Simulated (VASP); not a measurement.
Crystal: SmZn.

```
CELL_PARAMETERS angstrom
3.62200 0.00000 0.00000
0.00000 3.62200 0.00000
0.00000 0.00000 3.62200
ATOMIC_POSITIONS crystal
Sm 0.00000 0.00000 0.00000
Zn 0.50000 0.50000 0.50000
```

- Program: VASP 6.6.1
- Task: single point
- Functional: PBE
- Potentials or basis: VASP PAW PBE potentials, release 64 (Sm, Zn)
- Cutoff: 520 eV
- k mesh: 7 × 7 × 7
- Occupations: fermi-dirac, width 0.05 eV
- Spin: collinear spin, ferromagnetic start
- Starting moments: [5.0, 0.0] μB

On this cell: pressure 3.3 GPa; largest force zero by symmetry; net moment 5.88 μB per cell; site moments Sm +5.45; Zn +0.01 μB; band gap on the k mesh none (metal or under the smearing width).

The same run follows on a disturbed copy (atoms moved at random, drawn with an rms of 0.05 Å):

```
Sm Zn
1.0
     3.62200    0.00000    0.00000
     0.00000    3.62200    0.00000
     0.00000    0.00000    3.62200
Sm Zn
1 1
Direct
  0.99948 0.00341 0.01162
  0.49592 0.49661 0.49470
```

What changes?

The energy (extrapolated to zero smearing) moves by +3.6 meV/atom; pressure 3.4 GPa; largest force 0.212 eV/Å; net moment 5.88 μB per cell; site moments Sm +5.45; Zn +0.01 μB; band gap on the k mesh none (metal or under the smearing width).

Forces in eV/Å, atoms in the order of the input:
```
Sm  -0.040 -0.078 -0.193
Zn   0.040  0.078  0.193
```

Caveats: the magnetic or orbital state may not be the lowest; spin-orbit coupling is left out, which moves the levels of the heavy elements; without U or exact exchange the f levels are misplaced, which can close gaps and shift moments and volumes.

Time and hardware: of two timed runs behind this (PBE single point; inputs of 2 atoms), the shorter took 40 s of wall time and the longer 6.6 min, on one MPI rank of AMD EPYC 9R45 (Zen 5). Launch command: `mpirun -np 1 vasp_std > vasp.out`. The hosts were shared, so the times are rough.
